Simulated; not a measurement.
**One structure type, 3 elements: TiO2, HfO2, ZrO2**

All values are calculated (DFT, PBE, plane waves and PAW, scalar-relativistic, 420 eV cutoff), not measured. The cells come from the COD and the Materials Project (computed, not necessarily observed phases), with the atoms as given or relaxed (PBE, cell held). Calculated pressures reach 5 GPa in size in them. Spin–orbit coupling is left out, which moves gradients at and beside heavy atoms (Hf) by some per cent and at some sites by far more. All compounds take space group P2_1/c with the same Wyckoff sites and nearly the same cell shape, and differ in the element M (Ti, Hf, Zr). Sites are named by their Wyckoff letter. V_zz in 10²¹ V/m².

```csv
M,compound,source,cell edges (Å),first shell of M on e,M on e: V_zz (η)
Ti,TiO2,MP,"4.813, 4.872, 5.041; β = 99.9°",7 O at 1.88–2.20 Å,2.47 (0.36)
Hf,HfO2,"COD, relaxed","5.118, 5.186, 5.284; β = 99.4°",7 O at 2.04–2.24 Å,?
Zr,ZrO2,"MP, relaxed","5.154, 5.228, 5.330; β = 99.4°",7 O at 2.05–2.26 Å,5.46 (0.09)
```

(1) Estimate the values withheld for HfO2.

## Answers

(1) Hf on e: 12.69 (0.16).

Time and hardware: 3 timed runs behind this (inputs of 12 atoms) took 22 to 81 s of wall time each, on 1 to 4 threads of Arm Neoverse V1 or Intel Xeon Platinum 8375C (Ice Lake). The hosts were shared, and the program was a development build.
